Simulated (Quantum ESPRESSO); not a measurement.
Crystal: BiBrO.

```xyz
6
Lattice="3.9160 0.0000 0.0000 0.0000 3.9160 0.0000 0.0000 0.0000 8.0770" Properties=species:S:1:pos:R:3 pbc="T T T"
Bi    1.9580    0.0000    6.8331
Bi    0.0000    1.9580    1.2439
Br    1.9580    0.0000    2.8027
Br    0.0000    1.9580    5.2743
O     1.9580    1.9580    0.0000
O     0.0000    0.0000    0.0000
```

Base run:

- Program: Quantum ESPRESSO 7.5
- Functional: PBEsol
- Potentials or basis: PseudoDojo 0.4.1 SR PBEsol standard
- Cutoff: 1143 eV
- Density cutoff: 4572 eV
- k mesh: 4 × 4 × 2, shifted
- Occupations: fermi-dirac, width 0.05 eV
- Spin: no spin polarisation

Its results: pressure 0.4 GPa; largest force 0.232 eV/Å; electronic dielectric tensor (diagonal) 7.36, 7.36, 5.63.

Q: After a change of settings the same cell gave: pressure -2.3 GPa; largest force 0.180 eV/Å; electronic dielectric tensor (diagonal) 7.42, 7.42, 5.69. Which change was it?
A. functional from PBEsol to LDA; potentials or basis from PseudoDojo 0.4.1 SR PBEsol standard to PseudoDojo 0.4.1 SR LDA standard
B. k mesh from 4 × 4 × 2, shifted to 2 × 2 × 2, shifted
C. functional from PBEsol to WC; potentials or basis from PseudoDojo 0.4.1 SR PBEsol standard to PseudoDojo 0.4.1 SR PBE standard
D. functional from PBEsol to BLYP; potentials or basis from PseudoDojo 0.4.1 SR PBEsol standard to PseudoDojo 0.4.1 SR PBE standard

A: A.

Cost: 7 timed runs behind this (inputs of 6 atoms) took 4 to 49 min of wall time each (median 15 min), on one thread of Intel Xeon at 2.5 GHz (Skylake/Cascade Lake). The hosts were shared, so the times are rough.
